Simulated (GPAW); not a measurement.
# Cu2O (Cuprite): equation of state with BLYP+D4

**What was measured.**

“Phonons, Nature of Bonding and Their Relation to Anomalous Thermal Expansion Behavior of M2O (M=Au, Ag, Cu)”, 2013, arxiv:1311.4701 quotes, for a bulk crystal of Cu2O: bulk modulus 112 GPa.

The system is Cu2O (Cuprite).

```
Cu O
1.0
     4.26000    0.00000    0.00000
     0.00000    4.26000    0.00000
     0.00000    0.00000    4.26000
Cu O
4 2
Direct
  0.75000 0.25000 0.75000
  0.25000 0.25000 0.25000
  0.25000 0.75000 0.75000
  0.75000 0.75000 0.25000
  0.50000 0.50000 0.50000
  0.00000 0.00000 0.00000
```

| Property | Result |
| --- | --- |
| Program | GPAW 26.7.0 |
| Task | equation of state |
| Functional | BLYP |
| Dispersion | D4 |
| Potentials or basis | PAW data sets generated in the run's folder for this functional |
| Cutoff | 800 eV |
| Basis | pw |
| k mesh | 5 × 5 × 5 |
| Occupations | fermi-dirac, width 0.05 eV |
| Spin | no spin polarisation |

| Property | Result |
| --- | --- |
| Equilibrium volume | 13.10 Å³/atom |
| Bulk modulus | 117 GPa |
| Pressure derivative of the bulk modulus | 4.9 (rough: it moves with the points fitted) |

Energy against volume, from the lowest point:
```
volume (Å³/atom)  energy (meV/atom)
          12.112              31.94
          12.369              16.70
          12.627               6.69
          12.885               1.27
          13.142               0.00
          13.400               2.09
          13.658               7.80
```

Run time: 4.4 min on 1 thread of Arm Neoverse V2 (shared host), peak memory 0.36 GiB.

Against the measured bulk modulus of Cu2O, 112 GPa (quoted in “Phonons, Nature of Bonding and Their Relation to Anomalous Thermal Expansion Behavior of M2O (M=Au, Ag, Cu)”, 2013, arxiv:1311.4701), the calculated 117 GPa is off by +4.6 %. The fit is for a static lattice scaled at fixed shape and fixed fractional positions.

Caveat: with these Cu and Au data sets, volumes or pressures lay over 1.5 % or 2 GPa off other programs in two to four cells of ten; the run has no spin polarisation.
